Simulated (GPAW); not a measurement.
The system is TaSe2.

```xyz
3
Lattice="3.5098 0.0000 0.0000 -1.7549 3.0396 0.0000 0.0000 0.0000 6.5996" Properties=species:S:1:pos:R:3 pbc="T T T"
Ta    0.0000    0.0000    0.0000
Se    0.0000    2.0264    1.6275
Se    1.7549    1.0132    4.9721
```

The cell is a database's computed one.

Base run:

| Item | Value |
| --- | --- |
| Program | GPAW 26.7.0 |
| Functional | PBE |
| Potentials or basis | GPAW PAW data sets (gpaw-data 1.2.1) |
| Cutoff | 600 eV |
| Basis | pw |
| k mesh | 9 × 9 × 4 |
| Occupations | fermi-dirac, width 0.05 eV |
| Spin | no spin polarisation |

Its results: pressure 1.4 GPa; largest force 0.329 eV/Å.

Task: The run is repeated on the same cell with these changes: functional from PBE to LDA; potentials or basis from GPAW PAW data sets (gpaw-data 1.2.1) to the program's PAW data sets (release 1.2.1) made for this functional. What comes out?

Result: Pressure -5.0 GPa; largest force 0.206 eV/Å.

Caveats: this functional lacks dispersion, which binds the layers, so the pressure and a relaxed spacing across them are unreliable (some runs).

Wall-clock times with 3 atoms in the input: PBE band structure, 61 s; LDA band structure, 68 s. They ran on one thread of Intel Xeon Platinum 8488C (Sapphire Rapids). The times give a sense of scale, and aren't a controlled comparison. The hosts were shared with other jobs, which can slow a run.
